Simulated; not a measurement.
All numbers below come from DFT PBE, scalar-relativistic, plane waves, PAW. All cells share a 420 eV cutoff and Γ-centred k meshes spaced about 0.3 Å⁻¹ or finer (0.25 for metals, 2π included). No spin polarisation.

A search over trial structures of InAs gave this relaxed cell.

```
CELL_PARAMETERS angstrom
0.00000 3.09313 3.09313
3.09313 0.00000 3.09313
3.09313 3.09313 0.00000
ATOMIC_POSITIONS crystal
In 0.25000 0.25000 0.25000
As 0.50000 0.50000 0.50000
```

Q: Is it a true minimum?

A: As far as tested, yes. The phonons at Γ show no imaginary mode. (Phonon run: 14×14×14 k mesh, Gaussian smearing of 0.10 eV.) After random moves of the atoms it relaxes back. Other q points weren't tested. The optical modes at Γ lie at 199 cm⁻¹. The cell is of the zinc blende type. In has 4 As at 2.68 Å; As is surrounded by 4 In at 2.68 Å. It has the structure into which a cell as deposited in COD relaxes.

Phonons of metals hang on the k mesh and the smearing.

Wall-clock times, where recorded: PBE cell relaxation (4 runs, 2 atoms), 12 to 40 s each on one thread; PBE phonon run, 56 s on 3 threads. They ran on Arm Neoverse V2. Each time covers all that its run computed. The hosts were shared, so the times are rough. The program was a development build.
